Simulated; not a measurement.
Geometry optimisation: input, command and trajectory.

```yaml
crystal:
  lattice:
    - [4.684, -1.698, 0.0]
    - [4.684, 1.698, 0.0]
    - [-3.83093, 0.0, 6.79326]
  atoms:
    - { symbol: Nb, position: [0.1574, 0.1574, 0.1965] }
    - { symbol: Nb, position: [0.8426, 0.8426, 0.8035] }
    - { symbol: As, position: [0.4059, 0.4059, 0.1084] }
    - { symbol: As, position: [0.5941, 0.5941, 0.8916] }
    - { symbol: As, position: [0.86, 0.86, 0.472] }
    - { symbol: As, position: [0.14, 0.14, 0.528] }
basis:
  ecutwfc: 420
kpoints:
  mp_grid: { grid: [12, 12, 6] }
hamiltonian:
  xc: pbesol
scf:
  occupations: { method: gaussian, width: 0.1 }
output:
  forces: true
  stress: true
  eigenvalues: true
  write_density: true
  write_potential: true
  elf: true
  volumetric_format: npy
relax:
  adjacent_minimum: "off"
  f_tol: 0.005
  max_steps: 80
  cell: { stress_tol: 0.05 }
```

```bash
dft run input.yaml --threads 1 --pin off --max-ram 2560MiB --backend cpu --events-out ev --progress --plain --runs-dir out
```

Method: DFT PBEsol, scalar-relativistic, plane waves, PAW.

Of 6 frames 5 are shown, positions in Å and forces in eV/Å; the SCF threshold varies from step to step. Steps run on the plane waves of an earlier cell, with a Pulay correction in the pressure. The basis is chosen afresh for the last frame, the zero of the energies, and at times for earlier ones too; energy and pressure step there, also at an unchanged geometry. The mark taken_back stands on steps that the optimiser undid.

```xyz
6
Lattice="4.6840 -1.6980 0.0000 4.6840 1.6980 0.0000 -3.8309 0.0000 6.7933" Properties=species:S:1:pos:R:3:forces:R:3 pbc="T T T" step=1 free_energy_over_end_meV_per_atom=2.93 pressure_GPa=-2.37
Nb    0.7217    0.0000    1.3349   -0.0036    0.0000   -0.0962
Nb    4.8153    0.0000    5.4584    0.0036    0.0000    0.0962
As    3.3872    0.0000    0.7364    0.0240    0.0000   -0.0778
As    2.1499    0.0000    6.0569   -0.0240    0.0000    0.0778
As    6.2483    0.0000    3.2064   -0.1924    0.0000   -0.0586
As   -0.7112    0.0000    3.5868    0.1924    0.0000    0.0586
6
Lattice="4.6544 -1.6494 -0.0016 4.6544 1.6494 -0.0016 -3.8091 0.0000 6.7194" Properties=species:S:1:pos:R:3:forces:R:3 pbc="T T T" step=2 free_energy_over_end_meV_per_atom=9.05 pressure_GPa=4.17 taken_back
Nb    0.7070    0.0000    1.2969    0.1016    0.0000    0.4239
Nb    4.7929    0.0000    5.4193   -0.1016    0.0000   -0.4239
As    3.3409    0.0000    0.7349    0.0546    0.0000    0.0634
As    2.1589    0.0000    5.9813   -0.0546    0.0000   -0.0634
As    6.1975    0.0000    3.1690    0.0115    0.0000    0.0105
As   -0.6976    0.0000    3.5472   -0.0115    0.0000   -0.0105
6
Lattice="4.6654 -1.6818 0.0005 4.6654 1.6818 0.0005 -3.8150 0.0000 6.7737" Properties=species:S:1:pos:R:3:forces:R:3 pbc="T T T" step=3 free_energy_over_end_meV_per_atom=-0.01 pressure_GPa=-0.09
Nb    0.7178    0.0000    1.3257   -0.0050    0.0000    0.0053
Nb    4.7980    0.0000    5.4490    0.0050    0.0000   -0.0053
As    3.3686    0.0000    0.7330    0.0004    0.0000   -0.0025
As    2.1472    0.0000    6.0417   -0.0004    0.0000    0.0025
As    6.2167    0.0000    3.1968   -0.0538    0.0000   -0.0121
As   -0.7009    0.0000    3.5778    0.0538    0.0000    0.0121
6
Lattice="4.6658 -1.6806 0.0009 4.6658 1.6806 0.0009 -3.8147 0.0000 6.7718" Properties=species:S:1:pos:R:3:forces:R:3 pbc="T T T" step=4 free_energy_over_end_meV_per_atom=-0.04 pressure_GPa=0.03
Nb    0.7174    0.0000    1.3250   -0.0001    0.0000    0.0062
Nb    4.7995    0.0000    5.4486    0.0001    0.0000   -0.0062
As    3.3683    0.0000    0.7333   -0.0006    0.0000    0.0009
As    2.1485    0.0000    6.0403    0.0006    0.0000   -0.0009
As    6.2159    0.0000    3.1961   -0.0218    0.0000   -0.0034
As   -0.6990    0.0000    3.5775    0.0218    0.0000    0.0034
6
Lattice="4.6666 -1.6807 0.0011 4.6666 1.6807 0.0011 -3.8152 0.0000 6.7721" Properties=species:S:1:pos:R:3:forces:R:3 pbc="T T T" step=6 free_energy_over_end_meV_per_atom=0.00 pressure_GPa=0.00
Nb    0.7174    0.0000    1.3251    0.0000    0.0000    0.0004
Nb    4.8006    0.0000    5.4492    0.0000    0.0000   -0.0004
As    3.3688    0.0000    0.7337    0.0000    0.0000   -0.0003
As    2.1492    0.0000    6.0405    0.0000    0.0000    0.0003
As    6.2158    0.0000    3.1963    0.0005    0.0000    0.0011
As   -0.6978    0.0000    3.5780   -0.0005    0.0000   -0.0011
```

The run took 8 min on 1 thread of Arm Neoverse V1, on a shared host, peak memory 1.1 GiB.